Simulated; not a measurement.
# Orbital-resolved density of states of NaRhO2

```
CELL_PARAMETERS angstrom
1.54855 0.89406 5.17583
-1.54855 0.89406 5.17583
0.00000 -1.78811 5.17583
ATOMIC_POSITIONS crystal
Na 0.00000 0.00000 0.00000
Rh 0.50000 0.50000 0.50000
O 0.23400 0.23400 0.23400
O 0.76600 0.76600 0.76600
```

Atom numbers follow the list: Na1, Rh2, O3, O4.

The geometry is COD entry 1540092, unchecked; take it as a test cell.

These are results of an electronic-structure code, DFT, PBE, all-electron LAPW, scalar-relativistic, not measurements.

Numerical set-up: a Γ-centred 15×15×15 k mesh, Fermi–Dirac smearing of 0.05 eV, basis error target 0.5 meV/atom, no spin polarisation.

States per eV for one atom of each kind, in 0.4 eV bins named by their centres, from the valence-band top, projected on a minimal set of Löwdin-orthogonalised atomic shells; orbitals are real harmonics on the Cartesian axes, equal curves share a column, and empty bins are left out, as is all above 8.7 eV, near the top of the computed bands.

Rh2 4d:

```
# E all dz2 dxz=dyz dx2-y2=dxy
-7.2 0.01 0.00 0.00 0.00
-6.8 0.31 0.02 0.06 0.09
-6.4 1.15 0.11 0.15 0.37
-6.0 1.75 0.16 0.44 0.35
-5.6 0.88 0.15 0.25 0.11
-5.2 0.51 0.11 0.09 0.11
-4.8 0.92 0.40 0.14 0.12
-4.4 0.54 0.14 0.11 0.09
-4.0 0.34 0.02 0.12 0.04
-3.6 0.28 0.01 0.08 0.05
-3.2 0.14 0.01 0.03 0.03
-2.8 0.05 0.01 0.01 0.01
-1.6 0.67 0.24 0.16 0.06
-1.2 3.65 1.72 0.62 0.35
-0.8 2.31 0.08 0.33 0.78
-0.4 4.02 0.89 0.46 1.11
0.0 1.00 0.86 0.02 0.05
1.2 0.03 0.00 0.01 0.01
1.6 0.83 0.01 0.21 0.20
2.0 2.70 0.03 0.81 0.53
2.4 2.11 0.00 0.69 0.37
2.8 0.03 0.00 0.01 0.01
5.2 0.01 0.00 0.00 0.00
5.6 0.01 0.00 0.00 0.00
6.0 0.01 0.00 0.00 0.00
6.4 0.01 0.00 0.00 0.00
6.8 0.01 0.00 0.00 0.00
7.2 0.01 0.00 0.00 0.00
7.6 0.01 0.00 0.00 0.00
8.0 0.01 0.00 0.00 0.00
```

O3 2p:

```
# E all pz px=py
-7.2 0.01 0.00 0.00
-6.8 0.33 0.07 0.13
-6.4 1.10 0.32 0.39
-6.0 1.49 0.27 0.61
-5.6 0.91 0.28 0.32
-5.2 0.97 0.29 0.34
-4.8 1.35 0.68 0.33
-4.4 0.88 0.34 0.27
-4.0 0.72 0.01 0.35
-3.6 1.17 0.31 0.43
-3.2 1.04 0.50 0.27
-2.8 0.87 0.53 0.17
-2.4 0.01 0.01 0.00
-1.6 0.06 0.03 0.01
-1.2 0.39 0.22 0.08
-0.8 0.23 0.03 0.10
-0.4 0.61 0.22 0.19
0.0 0.23 0.17 0.03
1.2 0.01 0.00 0.00
1.6 0.18 0.07 0.06
2.0 0.74 0.32 0.21
2.4 0.81 0.03 0.39
2.8 0.02 0.00 0.01
4.0 0.01 0.00 0.00
4.4 0.01 0.00 0.00
4.8 0.01 0.01 0.00
5.2 0.02 0.01 0.01
5.6 0.03 0.01 0.01
6.0 0.04 0.02 0.01
6.4 0.04 0.02 0.01
6.8 0.05 0.02 0.01
7.2 0.04 0.02 0.01
7.6 0.04 0.01 0.01
8.0 0.03 0.01 0.01
8.4 0.03 0.01 0.01
```

Na1 3s:

```
# E all
-6.8 0.02
-6.4 0.11
-6.0 0.04
-5.6 0.02
-5.2 0.02
-4.8 0.02
-4.4 0.01
-4.0 0.01
-3.6 0.03
-3.2 0.02
-2.8 0.02
-1.2 0.01
-0.8 0.01
-0.4 0.02
0.0 0.01
1.2 0.01
1.6 0.09
2.0 0.07
2.4 0.02
3.2 0.01
3.6 0.03
4.0 0.04
4.4 0.06
4.8 0.08
5.2 0.12
5.6 0.16
6.0 0.22
6.4 0.32
6.8 0.41
7.2 0.37
7.6 0.27
8.0 0.16
8.4 0.09
```

Rh2 5s:

```
# E all
-6.8 0.07
-6.4 0.10
-6.0 0.05
-5.6 0.06
-5.2 0.09
-4.8 0.04
-4.4 0.03
-4.0 0.02
-3.6 0.01
-1.6 0.01
-1.2 0.07
-0.4 0.03
0.0 0.03
3.6 0.01
4.0 0.01
4.4 0.02
4.8 0.03
5.2 0.03
5.6 0.04
6.0 0.06
6.4 0.08
6.8 0.11
7.2 0.13
7.6 0.16
8.0 0.19
8.4 0.20
```

Run time: the run behind this (4 atoms in its input) took 4.6 min on one thread (processor not recorded). The program was a development build.
